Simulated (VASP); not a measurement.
Crystal: HfS2.

```xyz
3
Lattice="3.6397 0.0000 0.0000 -1.8198 3.1520 0.0000 0.0000 0.0000 6.0556" Properties=species:S:1:pos:R:3 pbc="T T T"
Hf    0.0000    0.0000    0.0000
S     0.0000    2.1014    1.4294
S     1.8198    1.0507    4.6262
```

The cell is a database's computed one.

| Property | Result |
| --- | --- |
| Program | VASP 6.6.1 |
| Task | relaxation of cell and atoms |
| Functional | PBE |
| Potentials or basis | VASP PAW PBE potentials, release 64 (Hf_pv, S) |
| Cutoff | 600 eV |
| k mesh | 8 × 8 × 5 |
| Occupations | fermi-dirac, width 0.05 eV |
| Spin | no spin polarisation |

At the start: pressure 1.3 GPa; volume 23.16 Å³/atom.

Problem. Where does the relaxation end?

Solution. Over 24 steps the energy falls by 6.6 meV/atom and the volume is 25.62 Å³/atom (+10.6 %); space group P-3m1 (No. 164, to 0.05 Å).

Step by step:
| step | energy change (eV) | largest force (eV/Å) | pressure (GPa) | volume (Å³) |
| --- | --- | --- | --- | --- |
| 1 | 0.0000 | 0.1488 | 1.32 | 69.47 |
| 2 | 0.0012 | 0.2914 | -1.53 | 71.41 |
| 3 | -0.0046 | 0.0623 | -0.07 | 70.38 |
| 4 | -0.0061 | 0.0779 | 0.01 | 70.46 |
| 5 | -0.0075 | 0.1243 | 0.22 | 70.68 |
| 6 | -0.0076 | 0.1143 | 0.18 | 70.64 |
| 7 | -0.0089 | 0.1033 | 0.17 | 70.92 |
| 8 | -0.0123 | 0.0668 | 0.18 | 71.74 |
| 9 | -0.0166 | 0.0096 | 0.26 | 73.40 |
| 10 | -0.0163 | 0.1856 | 0.59 | 76.76 |
| 11 | -0.0176 | 0.1220 | 0.49 | 75.40 |
| 12 | -0.0186 | 0.0672 | 0.14 | 76.00 |
| 13 | -0.0189 | 0.0181 | -0.18 | 76.55 |
| 14 | -0.0192 | 0.0108 | -0.15 | 76.61 |
| 15 | -0.0197 | 0.0129 | -0.06 | 76.77 |
| 16 | -0.0197 | 0.0166 | -0.05 | 76.80 |
| 17 | -0.0197 | 0.0177 | -0.03 | 76.80 |
| 18 | -0.0197 | 0.0194 | -0.03 | 76.81 |
| 19 | -0.0198 | 0.0077 | 0.03 | 76.79 |
| 20 | -0.0198 | 0.0051 | 0.03 | 76.79 |
| 21 | -0.0198 | 0.0046 | 0.03 | 76.81 |
| 22 | -0.0198 | 0.0017 | 0.00 | 76.89 |
| 23 | -0.0198 | 0.0021 | -0.03 | 76.88 |
| 24 | -0.0198 | 0.0035 | 0.00 | 76.85 |

Final structure:
```xyz
3
Lattice="3.6445 0.0000 0.0000 -1.8223 3.1563 0.0000 0.0000 0.0000 6.6805" Properties=species:S:1:pos:R:3 pbc="T T T"
Hf    0.0000    0.0000    0.0000
S     0.0000    2.1042    1.4440
S     1.8223    1.0521    5.2365
```

Caveat: this functional lacks dispersion, which binds the layers, so the pressure and a relaxed spacing across them are unreliable.

The PBE cell relaxation behind this (3 atoms in its input) took 6.3 min of wall time on one MPI rank of Intel Xeon Platinum 8375C (Ice Lake). Command: `mpirun -np 1 vasp_std > vasp.out`. The host was shared, so the time is rough.
